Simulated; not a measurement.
This script for a calculation of the elastic constants of Ti, space group P6/mmm with the Python package of the program (0.2.0) holds a mistake.

Script `ti_elastic.py`:
```python
# -*- coding: utf-8 -*-
'''Elastic constants of Ti.'''

from dataclasses import dataclass
from dataclasses import replace
import logging
import sys

import dft as az
import numpy as np

logging.basicConfig(stream=sys.stdout, format='%(levelname)s:%(name)s:%(message)s')
logger = logging.getLogger('calc')
logger.setLevel(logging.INFO)


@dataclass(frozen=True)
class Settings:
    cutoff: int = 510
    filling: str = 'fermi_dirac'
    sigma: float = 0.05
    scf_tol: float = 1e-09
    mesh: tuple[int, ...] = (11, 11, 15)


cfg = Settings()


def main():
    lattice = az.Lattice.of(
        (4.6, 0.0, 0.0),
        (-2.3, 3.983717, 0.0),
        (0.0, 0.0, 2.82),
    )
    sites = [
        ('Ti', (0.0, 0.0, 0.0)),
        ('Ti', (1 / 3, 2 / 3, 0.5)),
        ('Ti', (2 / 3, 1 / 3, 0.5)),
    ]
    structure = az.Crystal(lattice=lattice)
    for symbol, position in sites:
        structure = structure.atom(symbol, position)

    setup = (
        structure.calculation()
        .functional(az.Functional.PBESOL)
        .basis(cfg.cutoff)
        .occupations(cfg.filling, width=cfg.sigma)
        .scf(tolerance=cfg.scf_tol)
        .kpoints(*cfg.mesh)
    )
    # relax, then strain
    rest = setup.relax(cell=True, max_steps=30).run().lattice
    relaxed = az.Crystal(lattice=az.Lattice.of(rest.cell_ang))
    for site in rest.sites:
        relaxed = relaxed.atom(site.symbol, site.position_frac)
    setup = replace(setup, crystal=relaxed)
    logger.info('relaxed volume {:.3f} A^3'.format(abs(np.linalg.det(rest.cell_ang))))
    outcome = setup.elastic('clamped_ion', amplitude=1.0).run()
    elastic = outcome.elastic

    print(np.array2string(np.round(elastic.c_gpa, 1) + 0.0, suppress_small=True))
    print('Voigt stress of the unstrained cell (GPa, tension positive):', np.round(elastic.sigma0_gpa, 3) + 0.0)
    print('smallest eigenvalue of C:', round(elastic.stability.min_eigenvalue_gpa, 1), 'GPa; tensor positive definite:', elastic.stability.min_eigenvalue_gpa > 0)
    # averaged moduli need a positive definite tensor
    if elastic.stability.min_eigenvalue_gpa > 0:
        for name, value in elastic.moduli.to_plain().items():
            logger.info(f'{name:14s} {value:9.3f}')


if __name__ == '__main__':
    main()
```

```console
$ python ti_elastic.py
DeckWarning: relax.cell: scf.convergence.dr2_threshold = 1e-9 eV is looser than the 3e-10 eV advised for a relaxation that steers and ends on the stress (1e-10 eV for each atom of the cell: 3). What an SCF threshold leaves in a stress goes as its square root, and in the free energy as the threshold itself, and one threshold admits the most on a small cell: of the crystals measured, under no hybrid functional and no lock of the moments, on runs that ended without the residual-converged pass, on stresses that held no estimate of that error, the worst erred by over 100 MPa in a component at 1e-7 eV an atom and by under 5 at 1e-10. Set scf.convergence.dr2_threshold to 3e-10 eV or tighter. The threshold is an SCF's pass mark: one that does not reach it within its budget of iterations ends unconverged, or closes short of it on a stop that the run arms, and scf.convergence.dr2_threshold's page says what that costs each kind of run
INFO:calc:relaxed volume 49.417 A^3
Traceback (most recent call last):
  File "ti_elastic.py", line 72, in <module>
    main()
    ~~~~^^
  File "ti_elastic.py", line 59, in main
    outcome = setup.elastic('clamped_ion', amplitude=1.0).run()
  ...
dft.RefusalError: invalid value for `elastic.amplitude`: must be finite and in (0, 0.1); got 1
$ echo $?
1
```
(Warnings from the package without file and line; library frames cut from the traceback.)

Why does it end like this?

The fault: amplitude in per cent. The correction:

```diff
--- before
+++ after
@@ -58,3 +58,3 @@
     logger.info('relaxed volume {:.3f} A^3'.format(abs(np.linalg.det(rest.cell_ang))))
-    outcome = setup.elastic('clamped_ion', amplitude=1.0).run()
+    outcome = setup.elastic('clamped_ion').run()
     elastic = outcome.elastic
```

The mended script runs so:

```console
$ python ti_elastic.py
DeckWarning: relax.cell: scf.convergence.dr2_threshold = 1e-9 eV is looser than the 3e-10 eV advised for a relaxation that steers and ends on the stress (1e-10 eV for each atom of the cell: 3). What [...]
INFO:calc:relaxed volume 49.417 A^3
DeckWarning: elastic: scf.convergence.dr2_threshold = 1e-9 eV (typed) is looser than the 1e-10 eV advised at elastic.amplitude = 2e-3. Elastic constants divide stress differences by the amplitude, so [...]
[[206.   88.8  57.7   0.    0.    0. ]
 [ 88.8 206.   57.7   0.    0.    0. ]
 [ 57.8  57.8 259.6   0.    0.    0. ]
 [  0.    0.    0.   55.7   0.    0. ]
 [  0.    0.    0.    0.   55.7   0. ]
 [  0.    0.    0.    0.    0.   58.6]]
Voigt stress of the unstrained cell (GPa, tension positive): [ 0.037  0.037 -0.031  0.     0.     0.   ]
smallest eigenvalue of C: 55.7 GPa; tensor positive definite: True
INFO:calc:k_voigt_gpa      120.006
INFO:calc:k_reuss_gpa      119.813
INFO:calc:k_hill_gpa       119.910
INFO:calc:g_voigt_gpa       65.176
INFO:calc:g_reuss_gpa       62.260
INFO:calc:g_hill_gpa        63.718
INFO:calc:youngs_gpa       162.389
INFO:calc:poisson            0.274
```
(Warnings from the package without file and line, shortened.)

A positive definite tensor excludes instabilities under uniform strain alone; phonons elsewhere in the zone can still be imaginary. These are clamped-ion constants: where atoms have free coordinates under strain, the relaxed-ion ones can be far smaller or negative, so this tensor doesn't settle whether the crystal is stable. This isn't the structure that Ti takes at ambient conditions. Shear constants of a metal converge slowly with the k-point mesh and can be wrong in sign on a coarse one; the constants belong to the cell that was strained. It ran for 3.4 min on 1 thread of Intel(R) Xeon(R) Processor @ 2.30GHz (shared host), peak memory 1 GiB.

(A comment or docstring line of the script was reworded after the run, the code is as it ran.)
